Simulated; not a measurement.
## CrN: the effect of Hubbard term

The system is CrN.

```
Cr N
1.0
     0.00000    2.19986    2.19986
     2.19986    0.00000    2.19986
     2.19986    2.19986    0.00000
Cr N
1 1
Direct
  0.75000 0.75000 0.75000
  0.00000 0.00000 0.00000
```

The cell comes from a database or a generator and needn't be the stable form of this composition.

Alike in all runs:

| Property | Result |
| --- | --- |
| Program | unnamed code |
| Task | projected density of states |
| Functional | LDA |
| Potentials or basis | built-in PAW |
| Cutoff | 420 eV (not typed: the program's choice for these potentials) |
| k mesh | 10 × 10 × 10 |
| Occupations | fermi-dirac, width 0.05 eV |
| Spin | collinear spin, ferromagnetic start |
| Starting moments | [3.0, 0.0] μB |
| Hubbard projectors | ortho-atomic (the default) |
| Double counting | fll (the default) |

One run gave: pressure 15.2 GPa; moment 3.00 μB. Which Hubbard term did it use?
A. Cr d U = 6 eV
B. Cr d U = 5 eV
C. Cr d U = 8 eV
D. Cr d U = 3 eV
E. Cr d U = 4 eV

B.

```csv
Hubbard term,pressure (GPa),moment (μB)
none,-18.0,1.67
Cr d U = 1 eV,-12.7,2.05
Cr d U = 2 eV,-9.0,2.23
Cr d U = 3 eV,-5.8,2.33
Cr d U = 4 eV,10.8,2.95
Cr d U = 5 eV,15.2,3.00
Cr d U = 6 eV,18.3,3.00
Cr d U = 8 eV,25.1,3.00
```

Caveats: a cell with one magnetic atom can't hold antiferromagnetic order, which such compounds often take; the PAW data sets come from PBE, with cores solved anew for the run's functional, which leaves a small shift of forces and pressure; the density of states is complete only up to the lowest level of the last band computed; the magnetic or orbital state may not be the lowest (some runs).

Run times: 8 timed runs behind this (inputs of 2 atoms) took 5.5 to 20 s of wall time each (median 6.6 s), on 2 threads of Arm Neoverse V2. Launch command: `dft run input.yaml --threads 2 --pin off --max-ram 5632MiB --backend cpu --events-out ev --progress --plain --runs-dir out`. The hosts were shared with other jobs. The program was a development build.
